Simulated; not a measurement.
Runs of the program on EuNiGe3. Symmetry: I4mm, No. 107, tetragonal system. The conventional cell has a = 4.332 Å, b = 4.332 Å, c = 9.813 Å, α = 90.00°, β = 90.00°, γ = 90.00°. Eu (site symmetry 4mm) is surrounded by 12 Ge at 3.17 to 3.30 Å and 5 Ni at 3.38 to 3.42 Å. Ge (site symmetry 4mm) is surrounded by 1 Ni at 2.33 Å. Around Ge (site symmetry 2mm) lie 2 Ni at 2.37 Å and 2 Ge at 2.70 Å. Ni (site symmetry 4mm) is surrounded by 5 Ge at 2.33 to 2.37 Å. The cell is a database's computed one.

```tsv
task	level	cell	cutoff (eV)	points for each segment of the path	gap on the mesh (eV)	pressure (GPa)	moment (μB)	relaxed volume (Å³/atom)	largest force (eV/Å)
relaxation of cell and atoms	BLYP+D3(BJ)	relaxed	420	-	none	0.0	6.76	18.36	0.01
relaxation of cell and atoms	revPBE+D4	relaxed	420	-	none	0.0	6.76	18.20	-
relaxation of cell and atoms	BLYP	relaxed	420	-	-	0.0	(a)	20.22	-
band structure	r2SCAN	as given	500	14	none	(b)	6.80	-	0.07
band structure	BLYP	as given	420	14	none	(c)	6.76	-	0.15
relaxation of cell and atoms	BLYP+D4	relaxed	420	-	-	0.0	6.76	18.88	-
```

Alike in all rows: potentials or basis built-in PAW; spin collinear, ferromagnetic start; k mesh 9 × 9 × 9; smearing fermi-dirac 0.05 eV.

Fill in the values left out.

(a) 6.78; (b) -0.2; (c) 7.6.

Caveats: spin-orbit coupling is left out, which moves the levels of the heavy elements; without U or exact exchange the f levels are misplaced, which can close gaps and shift moments and volumes; the PAW data sets come from PBE, with cores solved anew for the run's functional, which leaves a small shift of forces and pressure; the plane-wave basis is chosen anew once the cell has moved, so the energies of steps on either side of that aren't comparable (some runs); pairwise dispersion overbinds metals, which lowers pressure and volume (some runs); the magnetic or orbital state may not be the lowest (some runs).

A k mesh can miss the band edges, and the runs leave out spin-orbit coupling on Eu, Ge.

A gap of «none» marks a metal or a gap under the smearing width.

Runs at the PBE level aren't shown here.

Wall times with 5 atoms in the input: BLYP+D3(BJ) cell relaxation, 1.7 min; BLYP band structure, 1.9 min; revPBE+D4 cell relaxation, 2.3 min; BLYP+D4 cell relaxation, 2.4 min; r2SCAN band structure, 3.4 min; BLYP cell relaxation, 4.4 min. They ran on 2 threads of Intel Xeon 6975P-C (Granite Rapids) or Intel Xeon Platinum 8488C (Sapphire Rapids). Launch command: `dft run input.yaml --threads 2 --pin off --max-ram 5632MiB --backend cpu --events-out ev --progress --plain --runs-dir out`. Each time covers all that its run computed. The hosts were shared with other jobs. The program was a development build.
